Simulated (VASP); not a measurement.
# GdO (F-43m) in VASP: a series of runs

One crystal, GdO, is run at these levels: PBE; tasks: single point.

All numbers are computed with VASP 6.6.1; they aren't measurements. Logs are shortened: lines on timing, memory, paths and dates and some standing lists are left out, and cuts for length are marked.

### Step 1. The crystal as given

It takes space group F-43m (No. 216, cubic). Conventional cell: a = 5.400 Å, b = 5.400 Å, c = 5.400 Å, α = 90.00°, β = 90.00°, γ = 90.00°. Gd (site symmetry -43m) is surrounded by 4 O at 2.34 Å. O (site symmetry -43m) is surrounded by 4 Gd at 2.34 Å.

### Step 2. Single point, PBE, collinear spin, ferromagnetic start

File INCAR:

```
PREC = Accurate
ENCUT = 500
EDIFF = 1E-6
ISMEAR = 0
SIGMA = 0.05
LREAL = False
LASPH = True
NELM = 100
ALGO = Normal
ISIF = 2
LWAVE = False
LCHARG = False
ISPIN = 2
MAGMOM = 7 0
LORBIT = 11
LMAXMIX = 6
GGA = PE
ADDGRID = False
```

File KPOINTS:

```
regular mesh
0
Gamma
  2 2 2
```

File POSCAR:

```
GdO
1.0
    0.0000000000      2.7000000000      2.7000000000
    2.7000000000      0.0000000000      2.7000000000
    2.7000000000      2.7000000000      0.0000000000
Gd O
1 1
Direct
    0.0000000000      0.0000000000      0.0000000000
    0.7500000000      0.7500000000      0.7500000000
```

Potentials or basis: VASP PAW PBE potentials, release 64 (Gd, O_s).

The run is started by

```
cat potpaw_PBE.64/Gd/POTCAR potpaw_PBE.64/O_s/POTCAR > POTCAR
mpirun -np 1 vasp_std > vasp.out
```

OUTCAR:

```text
PREC = Accurate
   ENCUT = 500
   EDIFF = 1E-6
   ISMEAR = 0
   LREAL = False
   LASPH = True
   NELM = 100
   ISIF = 2
   ISPIN = 2
   LORBIT = 11
   GGA = PE

 Found      3 irreducible k-points:

 Following reciprocal coordinates:
            Coordinates               Weight
  0.000000  0.000000  0.000000      1.000000
  0.500000  0.000000  0.000000      4.000000
  0.500000  0.500000  0.000000      3.000000
   k-points           NKPTS =      3   k-points in BZ     NKDIM =      3   number of bands    NBANDS=     20
   number of dos      NEDOS =    301   number of ions     NIONS =      2
   total plane-waves  NPLWV =  21952
   dimension x,y,z NGX =    28 NGY =   28 NGZ =   28
   dimension x,y,z NGXF=    56 NGYF=   56 NGZF=   56
   ions per type =               1   1
   NGX,Y,Z   is equivalent  to a cutoff of  12.19, 12.19, 12.19 a.u.
   NGXF,Y,Z  is equivalent  to a cutoff of  24.38, 24.38, 24.38 a.u.
 SYSTEM =  unknown system
   PREC   = accura    normal or accurate (medium, high low for compatibility)
   ISTART =      0    job   : 0-new  1-cont  2-samecut
   ICHARG =      2    charge: 1-file 2-atom 10-const
   ISPIN  =      2    spin polarized calculation?
   LNONCOLLINEAR =      F non collinear calculations
   LSORBIT =      F    spin-orbit coupling
   LASPH  =      T    aspherical Exc in radial PAW
   ENCUT  =  500.0 eV  36.75 Ry    6.06 a.u.   6.96  6.96  6.96*2*pi/ulx,y,z
   NELM   =    100;   NELMIN=  2; NELMDL= -5     # of ELM steps
   EDIFF  = 0.1E-05   stopping-criterion for ELM
   LREAL  =      F    real-space projection
   EDIFFG = 0.1E-04   stopping-criterion for IOM
   NSW    =      0    number of steps for IOM
   IBRION =     -1    ionic relax: 0-MD 1-quasi-New 2-CG
   NFREE  =      0    steps in history (QN), initial steepest desc. (CG)
   ISIF   =      2    stress and relaxation
   ISYM   =      2    0-nonsym 1-usesym 2-fastsym
   POTIM  = 0.5000    time-step for ionic-motion
   TEBEG  =    0.0;   TEEND  =   0.0 temperature during run
   PSTRESS=    0.0 pullay stress
   NELECT =      24.0000    total number of electrons
   NUPDOWN=      -1.0000    fix difference up-down
   EMIN   =  10.00;   EMAX   =-10.00  energy-range for DOS
   EFERMI =   0.00;   METHOD = LEGACY
   ISMEAR =     0;   SIGMA  =   0.05  broadening in eV -4-tet -1-fermi 0-gaus
   EFERMI_NEDOS =   21; number of points for ismear=-14 and -15
   IALGO  =     38    algorithm
   IMIX   =      4    mixing-type and parameters
     AMIX     =   0.40;   BMIX     =  1.00
     AMIX_MAG =   1.60;   BMIX_MAG =  1.00
  volume/ion in A,a.u.               =      19.68       132.83
  Fermi-wavevector in a.u.,A,eV,Ry     =   1.388156  2.623234 26.218100  1.926976
  Thomas-Fermi vector in A             =   2.512309
   LORBIT       =     11    0 simple, 1 ext, 2 COOP (PROOUT), +10 PAW based schemes
   GGA     = PE    functional components
   LHFCALC =     F    Hartree Fock is set to
   AEXX    =    0.0000 exact exchange contribution
   IVDW    =     0    specifies the selected vdW correction
   LEPSILON=     F    determine dielectric tensor
   LRPA    =     F    only Hartree local field effects (RPA)
 spin polarized calculation
 Gauss-broadening in eV      SIGMA  =   0.05
  energy-cutoff  :      500.00
  volume of cell :       39.37
 maximum number of plane-waves:      1008
 NGX is ok and might be reduce to    28
   NGX = 13   NGY = 13   NGZ = 13

 number of electron      23.9999988 magnetization       7.0014672

 Free energy of the ion-electron system (eV)
  ---------------------------------------------------
  ext. energy  EPLUGINS =         0.00000000
  ---------------------------------------------------
  free energy    TOTEN  =       -22.24836308 eV

  energy without entropy =      -22.23746044  energy(sigma->0) =      -22.24291176

 E-fermi :   4.3727     XC(G=0): -10.1059

 val. band max:        4.3655318226   @ k =   0.5000   0.0000   0.0000
 cond. band min:       4.3991876072   @ k =   0.5000   0.5000   0.0000
 fundamental gap:      0.0336557846
 Fermi energy:         4.3726719896

 spin component 1

 k-point     1 :       0.0000    0.0000    0.0000
  band No.  band energies     occupation
      1     -41.0143      1.00000
      2     -18.3211      1.00000
      3     -18.3211      1.00000
      4     -18.3211      1.00000
      5     -15.2178      1.00000
      6      -1.6192      1.00000
[... 12 lines left out ...]
     19       8.9480      0.00000
     20       8.9480      0.00000

 k-point     2 :       0.5000    0.0000    0.0000
  band No.  band energies     occupation
      1     -40.9755      1.00000
      2     -19.2731      1.00000
      3     -18.4004      1.00000
      4     -18.4004      1.00000
      5     -14.4150      1.00000
      6      -1.3006      1.00000
[... 12 lines left out ...]
     19       7.4104      0.00000
     20       9.0535      0.00000

 k-point     3 :       0.5000    0.5000    0.0000
  band No.  band energies     occupation
      1     -40.9627      1.00000
      2     -19.3640      1.00000
      3     -18.5235      1.00000
      4     -18.5235      1.00000
      5     -14.1630      1.00000
      6      -2.1451      1.00000
[... 12 lines left out ...]
     19       9.1011      0.00000
     20       9.1011      0.00000
 Fermi energy:         4.3726719896

 spin component 2

 k-point     1 :       0.0000    0.0000    0.0000
  band No.  band energies     occupation
      1     -37.9548      1.00000
      2     -16.1156      1.00000
      3     -16.1156      1.00000
      4     -16.1156      1.00000
      5     -15.2695      1.00000
      6      -1.4087      1.00000
[... 12 lines left out ...]
     19       9.8614      0.00000
     20       9.8614      0.00000

 k-point     2 :       0.5000    0.0000    0.0000
  band No.  band energies     occupation
      1     -37.9021      1.00000
      2     -17.7171      1.00000
      3     -16.2179      1.00000
      4     -16.2179      1.00000
      5     -13.9197      1.00000
      6      -1.0089      1.00000
[... 12 lines left out ...]
     19       8.1096      0.00000
     20      10.1578      0.00000

 k-point     3 :       0.5000    0.5000    0.0000
  band No.  band energies     occupation
      1     -37.8847      1.00000
      2     -17.8796      1.00000
      3     -16.3778      1.00000
      4     -16.3778      1.00000
      5     -13.5618      1.00000
      6      -1.9432      1.00000
[... 12 lines left out ...]
     19      10.2657      0.00000
     20      10.2657      0.00000

------------------------ aborting loop because EDIFF is reached ----------------------------------------

  FORCE on cell =-STRESS in cart. coord.  units (eV):
  Direction    XX          YY          ZZ          XY          YZ          ZX
  --------------------------------------------------------------------------------------
  -------------------------------------------------------------------------------------
  Total       -0.1345170     -0.1345170     -0.1345170      0.0000000      0.0000000     -0.0000000
  in kB       -5.4747761     -5.4747761     -5.4747761      0.0000000      0.0000000     -0.0000000
  external PRESSURE =      -5.4747761 kB  Pullay stress =       0.0000000 kB

 VOLUME and BASIS-vectors are now :
 -----------------------------------------------------------------------------
  energy-cutoff  :      500.00
  volume of cell :       39.37
      direct lattice vectors                 reciprocal lattice vectors
     0.000000000  2.700000000  2.700000000    -0.185185185  0.185185185  0.185185185
     2.700000000  0.000000000  2.700000000     0.185185185 -0.185185185  0.185185185
     2.700000000  2.700000000  0.000000000     0.185185185  0.185185185 -0.185185185

 POSITION                                       TOTAL-FORCE (eV/Angst)
 -----------------------------------------------------------------------------------
      0.00000      0.00000      0.00000         0.000000      0.000000      0.000000
      4.05000      4.05000      4.05000        -0.000000     -0.000000     -0.000000
 -----------------------------------------------------------------------------------
    total drift:                                0.000000      0.000000      0.000000

  FREE ENERGIE OF THE ION-ELECTRON SYSTEM (eV)
  ---------------------------------------------------
  free  energy   TOTEN  =       -22.2483630816 eV

  energy  without entropy=      -22.2374604417  energy(sigma->0) =      -22.24291176

 total charge

# of ion       s       p       d       f       tot
--------------------------------------------------
    1        2.033   5.632   0.452   7.128  15.245
    2        1.797   4.114   0.000   0.000   5.911
--------------------------------------------------
tot          3.829   9.747   0.452   7.128  21.156

 magnetization (x)

# of ion       s       p       d       f       tot
--------------------------------------------------
    1       -0.006  -0.064   0.094   6.659   6.683
    2        0.000  -0.074   0.000   0.000  -0.074
--------------------------------------------------
tot         -0.005  -0.138   0.094   6.659   6.609
```

Wall time 12 s (1 thread of Intel Xeon 6975P-C (Granite Rapids), shared host); peak memory 0.17 GiB.

The run converged, but some of its settings lie outside the range that counts as converged, so its numbers aren't taken as properties of the crystal.

What came out:

- Free energy: -22.2484 eV
- Pressure: -0.5 GPa
- Band gap on the k mesh: none (metal or under the smearing width)
- Net moment: 7.00 μB per cell
- Site moments: Gd +6.68; O -0.07 μB
- Valence electrons inside the program's atomic spheres: Gd 15.24; O 5.91

Caveat: the k mesh is coarse (spacing up to 1.01 Å⁻¹), so the values aren't converged; spin-orbit coupling is left out, which moves the levels of the heavy elements; a cell with one magnetic atom can't hold antiferromagnetic order, which such compounds often take; without U or exact exchange the f levels are misplaced, which can close gaps and shift moments and volumes.

### Step 3. Single point, PBE, collinear spin, ferromagnetic start

INCAR is that of step 2.

KPOINTS is that of step 2.

File POSCAR:

```
GdO
1.0
    0.0000000000      2.7000000000      2.7000000000
    2.7000000000      0.0000000000      2.7000000000
    2.7000000000      2.7000000000      0.0000000000
Gd O
1 1
Direct
   -0.0187510000      0.0083290000      0.0178600000
    0.7529010000      0.7293570000      0.7786270000
```

Potentials or basis: VASP PAW PBE potentials, release 64 (Gd, O_s).

The run is started by

```
cat potpaw_PBE.64/Gd/POTCAR potpaw_PBE.64/O_s/POTCAR > POTCAR
mpirun -np 1 vasp_std > vasp.out
```

OUTCAR:

```text
PREC = Accurate
   ENCUT = 500
   EDIFF = 1E-6
   ISMEAR = 0
   LREAL = False
   LASPH = True
   NELM = 100
   ISIF = 2
   ISPIN = 2
   LORBIT = 11
   GGA = PE

 Found      8 irreducible k-points:

 Following reciprocal coordinates:
            Coordinates               Weight
  0.000000  0.000000  0.000000      1.000000
  0.500000  0.000000  0.000000      1.000000
  0.000000  0.500000  0.000000      1.000000
  0.000000  0.000000  0.500000      1.000000
  0.500000  0.500000  0.500000      1.000000
  0.500000  0.500000  0.000000      1.000000
   k-points           NKPTS =      8   k-points in BZ     NKDIM =      8   number of bands    NBANDS=     20
   number of dos      NEDOS =    301   number of ions     NIONS =      2
   total plane-waves  NPLWV =  21952
   dimension x,y,z NGX =    28 NGY =   28 NGZ =   28
   dimension x,y,z NGXF=    56 NGYF=   56 NGZF=   56
   ions per type =               1   1
   NGX,Y,Z   is equivalent  to a cutoff of  12.19, 12.19, 12.19 a.u.
[... 347 lines left out ...]
     19      10.2658      0.00000
     20      10.3675      0.00000

 [... further k-points ...]

------------------------ aborting loop because EDIFF is reached ----------------------------------------

  FORCE on cell =-STRESS in cart. coord.  units (eV):
  Direction    XX          YY          ZZ          XY          YZ          ZX
  --------------------------------------------------------------------------------------
  -------------------------------------------------------------------------------------
  Total        0.0196598      0.0194505      0.0065378      0.0011430     -0.0931232      0.2464473
  in kB        0.8001444      0.7916280      0.2660845      0.0465198     -3.7900698     10.0302858
  external PRESSURE =       0.6192856 kB  Pullay stress =       0.0000000 kB

 VOLUME and BASIS-vectors are now :
 -----------------------------------------------------------------------------
  energy-cutoff  :      500.00
  volume of cell :       39.37
      direct lattice vectors                 reciprocal lattice vectors
     0.000000000  2.700000000  2.700000000    -0.185185185  0.185185185  0.185185185
     2.700000000  0.000000000  2.700000000     0.185185185 -0.185185185  0.185185185
     2.700000000  2.700000000  0.000000000     0.185185185  0.185185185 -0.185185185

 POSITION                                       TOTAL-FORCE (eV/Angst)
 -----------------------------------------------------------------------------------
      0.07071      2.69759      2.67186         0.066835      0.102994      0.189247
      4.07156      4.13513      4.00210        -0.066835     -0.102994     -0.189247
 -----------------------------------------------------------------------------------
    total drift:                                0.000405     -0.000002      0.000156

  FREE ENERGIE OF THE ION-ELECTRON SYSTEM (eV)
  ---------------------------------------------------
  free  energy   TOTEN  =       -22.2389704281 eV

  energy  without entropy=      -22.2337815463  energy(sigma->0) =      -22.23637599

 total charge

# of ion       s       p       d       f       tot
--------------------------------------------------
    1        2.033   5.631   0.465   7.110  15.239
    2        1.797   4.123   0.000   0.000   5.920
--------------------------------------------------
tot          3.830   9.753   0.465   7.110  21.159

 magnetization (x)

# of ion       s       p       d       f       tot
--------------------------------------------------
    1       -0.004  -0.060   0.142   6.688   6.765
    2        0.002  -0.052   0.000   0.000  -0.050
--------------------------------------------------
tot         -0.002  -0.112   0.142   6.688   6.715
```

It took 18 s on 1 thread of Intel Xeon 6975P-C (Granite Rapids), shared host; peak memory 0.18 GiB.

The run converged, but some of its settings lie outside the range that counts as converged, so its numbers aren't taken as properties of the crystal.

What came out:

* Free energy: -22.2390 eV
* Pressure: 0.1 GPa
* Largest force: 0.226 eV/Å
* Band gap on the k mesh: none (metal or under the smearing width)
* Net moment: 7.25 μB per cell
* Site moments: Gd +6.76; O -0.05 μB
* Valence electrons inside the program's atomic spheres: Gd 15.24; O 5.92

Caveat: the k mesh is coarse (spacing up to 1.01 Å⁻¹), so the values aren't converged; spin-orbit coupling is left out, which moves the levels of the heavy elements; a cell with one magnetic atom can't hold antiferromagnetic order, which such compounds often take; without U or exact exchange the f levels are misplaced, which can close gaps and shift moments and volumes.

### Step 4. Single point, PBE, collinear spin, ferromagnetic start

Edit INCAR of step 3 so:

```diff
@@ -1,3 +1,3 @@
 PREC = Accurate
-ENCUT = 500
+ENCUT = 600
 EDIFF = 1E-6
```

KPOINTS is that of step 3.

File POSCAR:

```
GdO
1.0
    0.0000000000      2.7000000000      2.7000000000
    2.7000000000      0.0000000000      2.7000000000
    2.7000000000      2.7000000000      0.0000000000
Gd O
1 1
Direct
    0.0000000000      0.0000000000      0.0000000000
    0.7500000000      0.7500000000      0.7500000000
```

The run is started by

```
cat potpaw_PBE.64/Gd/POTCAR potpaw_PBE.64/O_s/POTCAR > POTCAR
mpirun -np 1 vasp_std > vasp.out
```

Wall time 16 s (1 thread of Intel Xeon 6975P-C (Granite Rapids), shared host); peak memory 0.21 GiB.

These settings aren't checked as converged: the numbers below hold their error.

What came out:

```
Free energy                                           : -22.2518 eV
Pressure                                              : -0.4 GPa
Band gap on the k mesh                                : none (metal or under the smearing width)
Net moment                                            : 7.00 μB per cell
Site moments                                          : Gd +6.68; O -0.07 μB
Valence electrons inside the program's atomic spheres : Gd 15.24; O 5.91
```

Caveat: the k mesh is coarse (spacing up to 1.01 Å⁻¹), so the values aren't converged; spin-orbit coupling is left out, which moves the levels of the heavy elements; a cell with one magnetic atom can't hold antiferromagnetic order, which such compounds often take; without U or exact exchange the f levels are misplaced, which can close gaps and shift moments and volumes.

### Step 5. Single point, PBE, collinear spin, ferromagnetic start

INCAR is that of step 4.

KPOINTS is that of step 4.

File POSCAR:

```
GdO
1.0
    0.0000000000      2.7000000000      2.7000000000
    2.7000000000      0.0000000000      2.7000000000
    2.7000000000      2.7000000000      0.0000000000
Gd O
1 1
Direct
   -0.0187510000      0.0083290000      0.0178600000
    0.7529010000      0.7293570000      0.7786270000
```

The run is started by

```
cat potpaw_PBE.64/Gd/POTCAR potpaw_PBE.64/O_s/POTCAR > POTCAR
mpirun -np 1 vasp_std > vasp.out
```

It took 21 s on 1 thread of Intel Xeon 6975P-C (Granite Rapids), shared host; peak memory 0.21 GiB.

The run converged, but some of its settings lie outside the range that counts as converged, so its numbers aren't taken as properties of the crystal.

What came out:

```yaml
Free_energy: -22.2425 eV
Pressure: 0.2 GPa
Largest_force: 0.225 eV/Å
Band_gap_on_the_k_mesh: none (metal or under the smearing width)
Net_moment: 7.25 μB per cell
Site_moments: Gd +6.77; O -0.05 μB
Valence_electrons_inside_the_program's_atomic_spheres: Gd 15.24; O 5.92
```

Caveat: the k mesh is coarse (spacing up to 1.01 Å⁻¹), so the values aren't converged; spin-orbit coupling is left out, which moves the levels of the heavy elements; a cell with one magnetic atom can't hold antiferromagnetic order, which such compounds often take; without U or exact exchange the f levels are misplaced, which can close gaps and shift moments and volumes.

### Step 6. Single point, PBE, collinear spin, ferromagnetic start

Edit INCAR of step 5 so:

```diff
@@ -1,3 +1,3 @@
 PREC = Accurate
-ENCUT = 600
+ENCUT = 250
 EDIFF = 1E-6
```

File KPOINTS:

```
regular mesh
0
Gamma
  4 4 4
```

File POSCAR:

```
GdO
1.0
    0.0000000000      2.7000000000      2.7000000000
    2.7000000000      0.0000000000      2.7000000000
    2.7000000000      2.7000000000      0.0000000000
Gd O
1 1
Direct
    0.0000000000      0.0000000000      0.0000000000
    0.7500000000      0.7500000000      0.7500000000
```

Potentials or basis: VASP PAW PBE potentials, release 64 (Gd, O_s).

The run is started by

```
cat potpaw_PBE.64/Gd/POTCAR potpaw_PBE.64/O_s/POTCAR > POTCAR
mpirun -np 1 vasp_std > vasp.out
```

Wall time 9.6 s (1 thread of Intel Xeon 6975P-C (Granite Rapids), shared host); peak memory 0.14 GiB.

The run converged, but a check on its numbers failed (symmetry, net force, bounds or a known fault of this set-up), so they aren't taken as properties of the crystal.

Caveat: the k mesh is coarse (spacing up to 0.50 Å⁻¹), so the values aren't converged; the cutoff lies under the usual one of these potentials, so the numbers hold a large basis-set error; spin-orbit coupling is left out, which moves the levels of the heavy elements; a cell with one magnetic atom can't hold antiferromagnetic order, which such compounds often take; without U or exact exchange the f levels are misplaced, which can close gaps and shift moments and volumes.
